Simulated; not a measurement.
**SnPS3: field gradients at two levels of theory**

Cell: a computed structure from the Materials Project (it need not be an observed phase), atoms as given.

```cif
data_SnPS3
_symmetry_space_group_name_H-M 'P2_1/c'
_symmetry_Int_Tables_number 14
_cell_length_a 6.6306
_cell_length_b 7.7314
_cell_length_c 11.4074
_cell_angle_alpha 90.000
_cell_angle_beta 124.059
_cell_angle_gamma 90.000
loop_
_atom_site_label
_atom_site_type_symbol
_atom_site_symmetry_multiplicity
_atom_site_Wyckoff_symbol
_atom_site_fract_x
_atom_site_fract_y
_atom_site_fract_z
Sn Sn 4 e 0.2615 0.6418 0.2234
P P 4 e 0.6277 0.6041 0.0712
S9 S 4 e 0.8627 0.4970 0.2644
S13 S 4 e 0.7943 0.6843 0.9740
S17 S 4 e 0.4115 0.7965 0.0636
```

One atom of each set is listed.

First run. All values are calculated (DFT, PBE, plane waves and PAW, scalar-relativistic, 420 eV cutoff, Γ-centred 6×4×4 k-points, Fermi–Dirac smearing 0.05 eV), not measured.

```csv
site,V_zz (10²¹ V/m²),η
Sn,-7.15,0.63
P,0.72,0.84
S9,17.19,0.56
S13,15.93,0.55
S17,16.48,0.45
```

Second run. The same atoms and settings, except that the functional is LDA.

Problem. What does the second run give?

Solution. 

```csv
site,V_zz,η,change of V_zz
Sn,-7.03,0.63,+0.12
P,0.73,0.87,+0.01
S9,16.80,0.57,-0.39
S13,15.57,0.55,-0.36
S17,16.10,0.45,-0.38
```

The largest change of V_zz is on S9, from 17.19 to 16.80. In per cent, |V_zz| changes by -2 on Sn, +1 on P, -2 on S (all sites that start above 0.5).

Without spin–orbit coupling (the program notes it for Sn) the gradients can shift by some per cent, and by up to a factor of two, as the program warns.

Two timed runs behind this (inputs of 20 atoms) needed 2.5 min of wall time each, on one thread of Arm Neoverse V2. Launch command: `dft run input.yaml --threads 1 --pin off --max-ram 3072MiB --backend cpu --events-out ev --progress --plain --runs-dir out`. The hosts were shared, and the program was a development build.
